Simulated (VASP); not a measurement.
# Ti (Im-3m) in VASP: settings compared, part 2 of 2

VASP 6.6.1. The steps go on from the part before.

### 4 Equation of state, r2SCAN, 16.59 Å³/atom (a relaxed cell with its volume scaled by 0.96)

The input, INCAR:

```
ALGO = Normal
EDIFF = 1E-6
ENCUT = 520
ISIF = 2
ISMEAR = -1
LASPH = T
LCHARG = F
LMIXTAU = T
LREAL = F
LWAVE = F
METAGGA = R2SCAN
NELM = 80
PREC = Accurate
SIGMA = 0.05
```

The input, KPOINTS:

```
k-points
0
Gamma
  10 10 10
```

The input, POSCAR:

```
Ti                                      
1.0
   -1.6067377083      1.6067377083      1.6067377083
    1.6067377083     -1.6067377083      1.6067377083
    1.6067377083      1.6067377083     -1.6067377083
  Ti            
     1
Direct
     0.0000000000000000    0.0000000000000000    0.0000000000000000
```

Potentials or basis: VASP PAW PBE potentials, release 64 (Ti_sv).

Launch:

```bash
cat potpaw_PBE.64/Ti_sv/POTCAR > POTCAR
mpirun -np 1 vasp_std > vasp.out
```

OUTCAR:

```text
EDIFF = 1E-6
   ENCUT = 520
   ISIF = 2
   ISMEAR = -1
   LASPH = T
   LREAL = F
   METAGGA = R2SCAN
   NELM = 80
   PREC = Accurate

 ion  position               nearest neighbor table
   1  0.000  0.000  0.000-

  LATTYP: Found a body centered cubic cell.
 ALAT       =     3.2134754166

  Lattice vectors:

 A1 = (  -1.6067377083,   1.6067377083,   1.6067377083)
 A2 = (   1.6067377083,  -1.6067377083,   1.6067377083)
 A3 = (   1.6067377083,   1.6067377083,  -1.6067377083)

Analysis of symmetry for initial positions (statically):
=====================================================================
 Subroutine PRICEL returns:
 Original cell was already a primitive cell.

 Routine SETGRP: Setting up the symmetry group for a
 body centered cubic supercell.

 Subroutine GETGRP returns: Found 48 space group operations
 (whereof 48 operations were pure point group operations)
 out of a pool of 48 trial point group operations.

The static configuration has the point symmetry O_h .

Analysis of symmetry for dynamics (positions and initial velocities):
[... 162 lines left out ...]
 fundamental gap:      0.0147337413
 Fermi energy:         8.6055732918

 k-point     1 :       0.0000    0.0000    0.0000
  band No.  band energies     occupation
      1     -50.2030      2.00000
      2     -24.9499      2.00000
      3     -24.9499      2.00000
      4     -24.9499      2.00000
      5       2.1809      2.00000
      6       9.7971      0.00000
      7       9.7971      0.00000
      8       9.7971      0.00000
      9      11.6778      0.00000
     10      11.6778      0.00000
[... 287 lines left out ...]
 k-point    24 :      -0.3000    0.3000    0.1000
  band No.  band energies     occupation
      1     -50.0832      2.00000
      2     -25.4740      2.00000
      3     -25.1396      2.00000
      4     -25.0120      2.00000
      5       5.1342      2.00000
      6       8.8289      0.02272
      7       8.9867      0.00098
      8      10.9225      0.00000
      9      11.8093      0.00000
     10      12.2319      0.00000

 [... further k-points ...]

------------------------ aborting loop because EDIFF is reached ----------------------------------------

  FORCE on cell =-STRESS in cart. coord.  units (eV):
  Direction    XX          YY          ZZ          XY          YZ          ZX
  --------------------------------------------------------------------------------------
  -------------------------------------------------------------------------------------
  Total        0.4908694      0.4908694      0.4908694     -0.0000000      0.0000000     -0.0000000
  in kB       47.4003529     47.4003529     47.4003529     -0.0000000      0.0000000     -0.0000000
  external PRESSURE =      47.4003529 kB  Pullay stress =       0.0000000 kB

 VOLUME and BASIS-vectors are now :
 -----------------------------------------------------------------------------
  energy-cutoff  :      520.00
  volume of cell :       16.59
      direct lattice vectors                 reciprocal lattice vectors
    -1.606737708  1.606737708  1.606737708     0.000000000  0.311189560  0.311189560
     1.606737708 -1.606737708  1.606737708     0.311189560  0.000000000  0.311189560
     1.606737708  1.606737708 -1.606737708     0.311189560  0.311189560  0.000000000

 POSITION                                       TOTAL-FORCE (eV/Angst)
 -----------------------------------------------------------------------------------
      0.00000      0.00000      0.00000         0.000000      0.000000      0.000000
 -----------------------------------------------------------------------------------
    total drift:                                0.000000      0.000000     -0.000000

  FREE ENERGIE OF THE ION-ELECTRON SYSTEM (eV)
  ---------------------------------------------------
  free  energy   TOTEN  =       -12.8142129063 eV

  energy  without entropy=      -12.7986404465  energy(sigma->0) =      -12.80642668
```

Wall time 39 s (1 thread of Intel Xeon Platinum 8259CL at 2.50GHz (Skylake/Cascade Lake), shared host); peak memory 0.14 GiB.

Results:

```yaml
Free_energy: -12.8142 eV
Pressure: 4.7 GPa
Band_gap_on_the_k_mesh: none (metal or under the smearing width)
```

Caveat: the PAW data sets were made with another functional, which shifts forces and pressure a little.

### 5 Equation of state, r2SCAN, 16.94 Å³/atom (a relaxed cell with its volume scaled by 0.98)

INCAR is that of step 4.

KPOINTS is that of step 4.

The input, POSCAR:

```
Ti                                      
1.0
   -1.6178190082      1.6178190082      1.6178190082
    1.6178190082     -1.6178190082      1.6178190082
    1.6178190082      1.6178190082     -1.6178190082
  Ti            
     1
Direct
     0.0000000000000000    0.0000000000000000    0.0000000000000000
```

Launch:

```bash
cat potpaw_PBE.64/Ti_sv/POTCAR > POTCAR
mpirun -np 1 vasp_std > vasp.out
```

Wall time 37 s (1 thread of Intel Xeon Platinum 8259CL at 2.50GHz (Skylake/Cascade Lake), shared host); peak memory 0.15 GiB.

Results (log left out):

| Property | Result |
| --- | --- |
| Free energy | -12.8219 eV |
| Pressure | 2.2 GPa |
| Band gap on the k mesh | none (metal or under the smearing width) |

Caveat: the PAW data sets were made with another functional, which shifts forces and pressure a little.

### 6 Equation of state, r2SCAN, 17.28 Å³/atom

INCAR is that of step 5.

KPOINTS is that of step 5.

The input, POSCAR:

```
Ti                                      
1.0
   -1.6287505493      1.6287505493      1.6287505493
    1.6287505493     -1.6287505493      1.6287505493
    1.6287505493      1.6287505493     -1.6287505493
  Ti            
     1
Direct
     0.0000000000000000    0.0000000000000000    0.0000000000000000
```

Potentials or basis: VASP PAW PBE potentials, release 64 (Ti_sv).

Launch:

```bash
cat potpaw_PBE.64/Ti_sv/POTCAR > POTCAR
mpirun -np 1 vasp_std > vasp.out
```

It took 37 s on 1 thread of Intel Xeon Platinum 8259CL at 2.50GHz (Skylake/Cascade Lake), shared host; peak memory 0.14 GiB.

It converged, with:

| Quantity | Value |
| --- | --- |
| Free energy | -12.8245 eV |
| Pressure | 0.0 GPa |
| Band gap on the k mesh | none (metal or under the smearing width) |

Caveat: the PAW data sets were made with another functional, which shifts forces and pressure a little.

### 7 Equation of state, r2SCAN, 17.63 Å³/atom (a relaxed cell with its volume scaled by 1.02)

INCAR is that of step 6.

KPOINTS is that of step 6.

The input, POSCAR:

```
Ti                                      
1.0
   -1.6395372911      1.6395372911      1.6395372911
    1.6395372911     -1.6395372911      1.6395372911
    1.6395372911      1.6395372911     -1.6395372911
  Ti            
     1
Direct
     0.0000000000000000    0.0000000000000000    0.0000000000000000
```

Launch:

```bash
cat potpaw_PBE.64/Ti_sv/POTCAR > POTCAR
mpirun -np 1 vasp_std > vasp.out
```

It took 46 s on 1 thread of Intel Xeon Platinum 8259CL at 2.50GHz (Skylake/Cascade Lake), shared host; peak memory 0.14 GiB.

Results (log left out):

```
Free energy            : -12.8223 eV
Pressure               : -2.2 GPa
Band gap on the k mesh : none (metal or under the smearing width)
```

Caveat: the PAW data sets were made with another functional, which shifts forces and pressure a little.

### 8 Equation of state, r2SCAN, 17.97 Å³/atom (a relaxed cell with its volume scaled by 1.04)

INCAR is that of step 7.

KPOINTS is that of step 7.

The input, POSCAR:

```
Ti                                      
1.0
   -1.6501839355      1.6501839355      1.6501839355
    1.6501839355     -1.6501839355      1.6501839355
    1.6501839355      1.6501839355     -1.6501839355
  Ti            
     1
Direct
     0.0000000000000000    0.0000000000000000    0.0000000000000000
```

Launch:

```bash
cat potpaw_PBE.64/Ti_sv/POTCAR > POTCAR
mpirun -np 1 vasp_std > vasp.out
```

It took 50 s on 1 thread of Intel Xeon Platinum 8259CL at 2.50GHz (Skylake/Cascade Lake), shared host; peak memory 0.14 GiB.

It converged, with:

```yaml
Free_energy: -12.8156 eV
Pressure: -3.6 GPa
Band_gap_on_the_k_mesh: none (metal or under the smearing width)
```

Caveat: the PAW data sets were made with another functional, which shifts forces and pressure a little.

### 9 Equation of state, r2SCAN

This run uses another cell than the first one, of 17.28 Å³/atom, 0.978 times its volume.

Potentials or basis: VASP PAW PBE potentials, release 64 (Ti_sv).

No new run: the results of the series are fitted here.

Results:

```
Equilibrium volume                      : 17.29 Å³/atom
Bulk modulus                            : 111 GPa
Pressure derivative of the bulk modulus : 2.8 (rough: it moves with the points fitted)
```

Energy against volume, from the lowest point:
```tsv
volume (Å³/atom)	energy (meV/atom)
16.592	10.29
16.938	2.56
17.283	0.00
17.629	2.22
17.975	8.88
```

Caveat: the PAW data sets were made with another functional, which shifts forces and pressure a little.

### 10 For comparison

An earlier run on the cell as given: functional PBE; potentials or basis VASP PAW PBE potentials, release 64 (Ti_sv); cutoff 520 eV; k mesh 11 × 11 × 11; occupations fermi-dirac, width 0.05 eV; no spin polarisation.

* Pressure: -2.7 GPa
* Band gap on the k mesh: none (metal or under the smearing width)
